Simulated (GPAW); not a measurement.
Runs of GPAW 26.7.0 on NbAgO3. It takes space group Pm-3m (No. 221, cubic). The conventional cell has a = 4.024 Å, b = 4.024 Å, c = 4.024 Å, α = 90.00°, β = 90.00°, γ = 90.00°. Ag (site symmetry m-3m) has 12 O at 2.85 Å as nearest neighbours. Nb (site symmetry m-3m) is surrounded by 6 O at 2.01 Å. O (site symmetry 4/mmm) is surrounded by 2 Nb at 2.01 Å. The cell comes from a database or a generator and needn't be the stable form of this composition.

```tsv
task	level	potentials or basis	smearing	response ecut	maxiter	response k mesh	response bands	kernels	gap on the mesh (eV)	pressure (GPa)
dielectric tensor	PBEsol	PAW data sets generated in the run's folder for this functional, pw	fermi-dirac 0.001 eV	80 eV	150	13 × 13 × 13	64	["RPA", "ALDA", "LR0.1"]	1.44	-
dielectric tensor	LDA	the program's PAW data sets (release 1.2.1) made for this functional, pw	fermi-dirac 0.001 eV	80 eV	150	13 × 13 × 13	64	["RPA", "LR0.2", "ALDA"]	1.44	-
single point	LDA	the program's PAW data sets (release 1.2.1) made for this functional, pw	fermi-dirac 0.05 eV	-	120	-	-	-	1.44	-21.2
single point	PBEsol	PAW data sets generated in the run's folder for this functional, pw	fermi-dirac 0.05 eV	-	120	-	-	-	1.44	(a)
```

Alike in all rows: no spin polarisation; cell as given; k mesh 5 × 5 × 5; cutoff (eV) 600.

Q: Fill in the values left out.

A: (a) -15.5.

Caveats: an odd mesh through Γ misses points on the zone boundary, where band edges often lie; the long-wavelength limit can be off by several per cent where d states take part (some runs); the cutoff is short for stress and forces, so pressures can be off by a GPa or more (some runs); so large a pressure means that the cell lies far from this level's equilibrium, or that cutoff or potentials fall short (some runs).

A k mesh can miss the band edges, and the runs leave out spin-orbit coupling on Ag, Nb.

Timing: 4 timed runs behind this (inputs of 5 atoms) took 17 s to 9.6 min of wall time each, on one thread of Arm Neoverse V2. Among them: LDA single point, 17 s; PBEsol single point, 22 s. The times give a sense of scale, and aren't a controlled comparison. The hosts were shared with other jobs.
